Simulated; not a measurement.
**ZrO2: moving Zr off its site**

ZrO2, Fm-3m, a = 5.116 Å. This isn't the usual stable structure of the compound. The program: PBE, PAW, 420 eV, Γ-centred 6×6×6 mesh on 12 atoms, Gaussian smearing 0.05 eV; no spin polarisation.

```
Zr O
1.0
     5.11580    0.00000    0.00000
     0.00000   -5.11580    0.00000
     0.00000    0.00000   -5.11580
Zr O
4 8
Direct
  0.00000 0.00000 0.00000
  0.50000 0.50000 0.00000
  0.50000 0.00000 0.50000
  0.00000 0.50000 0.50000
  0.25000 0.25000 0.25000
  0.75000 0.75000 0.25000
  0.75000 0.25000 0.75000
  0.25000 0.75000 0.75000
  0.75000 0.75000 0.75000
  0.25000 0.25000 0.75000
  0.25000 0.75000 0.25000
  0.75000 0.25000 0.25000
```

Atom 1 (Zr) moves by x along the unit vector (-0.707, 0.707, 0.000), with its periodic images; all else is held. y is the free energy of the cell over the start, F the force along the path summed over the moved atoms. Symmetry makes y even in x.

| x (Å) | y (meV) | F (eV/Å) |
| --- | --- | --- |
| -0.200 | ? | ? |
| -0.120 | 96.9 | 1.66 |
| -0.040 | 10.5 | 0.53 |
| 0.000 | 0.0 | 0.00 |
| 0.060 | 23.8 | -0.80 |
| 0.080 | 42.4 | -1.07 |
| 0.100 | 66.7 | -1.36 |
| 0.140 | 133.1 | -1.97 |
| 0.160 | 175.6 | -2.29 |
| 0.180 | 224.8 | -2.63 |

Q: Fit y = c2 x² + c4 x⁴ to the energies of the other rows, give the force constant, and predict energy and force of the missing row.

A: Least squares on the rows shown. y = 6558.3 x² + 11746 x⁴. The force constant is 2 c2 = 13.1 eV/Å² (for all images moving together, not for a lone atom). The force −dy/dx at the missing row is 3.00 eV/Å (computed 3.00). At x = -0.200 the fit asked for gives 281.1 meV. The run gave 281.1 meV, the same to the digits shown.

Timing: 10 of the runs behind this (PBE single point; inputs of 12 atoms) took 6.5 to 37 s of wall time each (median 24 s), on 1 to 2 threads of AMD EPYC 7R43 (Zen 3) or Arm Neoverse V2. Launch command of the longest: `dft run input.yaml --threads 1 --pin off --max-ram 2560MiB --backend cpu --events-out ev --progress --plain --runs-dir out`. The hosts were shared, so the times are rough. The program was a development build.
